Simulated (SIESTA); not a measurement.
## Moving the functional in SiO2

```cif
data_structure
_symmetry_space_group_name_H-M 'P3_221'
_symmetry_Int_Tables_number 154
_cell_length_a 4.9166
_cell_length_b 4.9166
_cell_length_c 5.4316
_cell_angle_alpha 90.000
_cell_angle_beta 90.000
_cell_angle_gamma 120.000
_cell_volume 113.71
loop_
_atom_site_label
_atom_site_type_symbol
_atom_site_symmetry_multiplicity
_atom_site_Wyckoff_symbol
_atom_site_fract_x
_atom_site_fract_y
_atom_site_fract_z
_atom_site_occupancy
Si1 Si 3 a 0.46880 0.00000 0.66667 1
O1 O 6 c 0.73144 0.14454 0.45218 1
```

The cell comes from a database or a generator and needn't be the stable form of this composition.

Kept alike: task band structure; k mesh 6 × 6 × 5; occupations fermi-dirac, width 0.05 eV; no spin polarisation. Program: SIESTA, potentials by row: files PseudoDojo sr-lda-0.4.1-standard, DZP (energy shift 0.003 Ry) (LDA); files PseudoDojo sr-pbe-0.4.1-standard, DZP (energy shift 0.003 Ry) (PBE); files PseudoDojo sr-pbesol-0.4.1-standard, DZP (energy shift 0.003 Ry) (PBEsol). The mesh is that of the run's cell of 9 atoms. No spin-orbit coupling.

| run | band gap (eV) | pressure (GPa) |
| --- | --- | --- |
| A | 5.883 | -0.83 |
| B | 5.934 | 4.55 |
| C | 6.034 | 7.72 |

Pressure is positive in compression. Gaps are the smaller of the mesh's and the band path's.

Question: The runs differ in the functional (and the potentials named above) alone: LDA; PBE; PBEsol. Which run is which?

Answer: Run A is LDA; run B is PBEsol; run C is PBE. The band gap runs from 5.883 (LDA) to 6.034 eV (PBE). From PBE: LDA -0.151; PBEsol -0.100. The pressure runs from -0.83 (LDA) to 7.72 GPa (PBE). From PBE: LDA -8.55; PBEsol -3.17.

Wall times with 9 atoms in the input: LDA band structure, 97 s; PBEsol band structure, 1.7 min; PBE band structure, 1.7 min. They ran on one thread of Arm Neoverse V2. Launch command of the longest: `siesta SiO2.fdf > SiO2.out 2>&1`. The times give a sense of scale, and aren't a controlled comparison. The hosts were shared, so the times are rough.
